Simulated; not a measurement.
Below is the output of a Python script on the DFT code, driven from Python that makes a comparison of functionals at one structure of Sc₃InB, space group Pm-3m. Write a script that gives it. Use (first run): PBE, PAW, cutoff 320 eV, 5×5×5 k-points, Fermi-Dirac smearing of 0.01 eV. The script varies functional: pbe, pbesol, blyp, rpbe, revpbe.

Input file `sc3inb.xyz`:
```text
5
Lattice="4.56 0.0 0.0 0.0 4.56 0.0 0.0 0.0 4.56" Properties=species:S:1:pos:R:3 pbc="T T T"
Sc    0.00000000    2.28000000    2.28000000
Sc    2.28000000    0.00000000    2.28000000
Sc    2.28000000    2.28000000    0.00000000
In    0.00000000    0.00000000    0.00000000
B     2.28000000    2.28000000    2.28000000
```

`python sc3inb.py` gives:
```text
DeckWarning: basis.ecutwfc = 320 eV is below the records' recommended 420 eV, and the density's cutoff is lower with it unless basis.ecutrho_ratio is high enough to keep the records' density cutoff: compare with a run at a higher cutoff
DeckWarning: output.stress: scf.convergence.dr2_threshold = 1e-8 eV is looser than the 5e-10 eV advised for a printed stress (1e-10 eV for each atom of the cell: 5). What an SCF threshold leaves in a stress goes as its square root, and in the free energy as the threshold itself, and one threshold admits the most on a [...]
functional      F/atom (eV)    iterations    P (GPa)    k-points
pbe              -2432.5887             6     7.6817          10
pbesol           -2402.8241             7     4.5500          10
blyp             -2439.4342             8     9.8845          10
rpbe             -2437.0683             7    10.2926          10
revpbe           -2435.7900             7     9.6154          10
```
(Warnings from the package without file and line, shortened.)

One script that gives this output:

`sc3inb.py`:
```python
# -*- coding: utf-8 -*-
import dft
from tabulate import tabulate


def main():
    cell = dft.Crystal.from_extxyz("sc3inb.xyz")

    calculation = (
        cell.calculation()
        .pseudopotentials("paw")
        .basis(320, density_ratio=8)
        .kpoints(5, center="monkhorst-pack")
        .occupations("Fermi-Dirac", width=0.01)
        .scf(tolerance=1e-08)
        .stress()
    )

    rows = []
    for value in ["pbe", "pbesol", "blyp", "rpbe", "revpbe"]:
        r = calculation.functional(value).run(threads=1).report
        rows.append((value, r["free_energy_ev"] / len(r["lattice"]["sites"]), r["n_iterations"], sum(r["stress_gpa"][i][i] for i in range(3)) / 3, r["n_kpoints"]))

    print(tabulate(rows, headers=["functional", "F/atom (eV)", "iterations", "P (GPa)", "k-points"], floatfmt=".4f", tablefmt="plain"))


if __name__ == "__main__":
    main()
```

The cutoff lies under the one recommended for these potentials. The run is spin-unpolarised. Under the recommended cutoff a pressure can be off by several GPa, even in sign. BLYP can be off by several per cent in the lattices of metals, and by several GPa in the pressure at a fixed cell. For a metal this k-point mesh is coarse: on a finer one energies can move by several to tens of meV an atom and pressures by half a GPa or more, differences at one mesh by less. Pressure is positive in compression. The starting cell is as deposited in a crystallographic database; the results hold for this polymorph, which needn't be the stable one. Total energies of different functionals can't be compared; pressures, moments and gaps at this one structure can. Cost: about 7 core-seconds.

(A comment or docstring line of the script was reworded after the run, the code is as it ran; lines on the test bed's own set-up are left out of the output.)
